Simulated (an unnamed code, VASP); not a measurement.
Two plane-wave programs on CdSe

```xyz
2
Lattice="0.0000 3.0984 3.0984 3.0984 0.0000 3.0984 3.0984 3.0984 0.0000" Properties=species:S:1:pos:R:3 pbc="T T T"
Cd    0.0000    0.0000    0.0000
Se    4.6476    4.6476    4.6476
```

Measurements of this composition are mostly on another form, of space group No. 186.

Alike in both runs: task single point; functional PBE; k mesh 10 × 10 × 10; occupations gaussian, width 0.02 eV; no spin polarisation.

```csv
,VASP,unnamed code
version,VASP 6.6.1,unnamed code
potentials or method,"VASP PAW PBE potentials, release 64 (Cd, Se)","scalar-relativistic, plane waves, PAW"
plane-wave cutoff (eV),520,420
valence electrons in the cell,18,36
```

|  | VASP | unnamed code | unnamed code less VASP |
| --- | --- | --- | --- |
| gap on the k mesh at the Fermi level (eV) | 0.49 | 0.49 | +0.001 |
| least direct gap on the mesh (eV) | 0.49 | 0.49 | +0.001 |

The functional is the same, so the differences come from potentials, cutoffs and numerics. The two sets of potentials don't hold the same shells in valence.

PBE gaps usually lie below the measured ones, often by a third to a half.
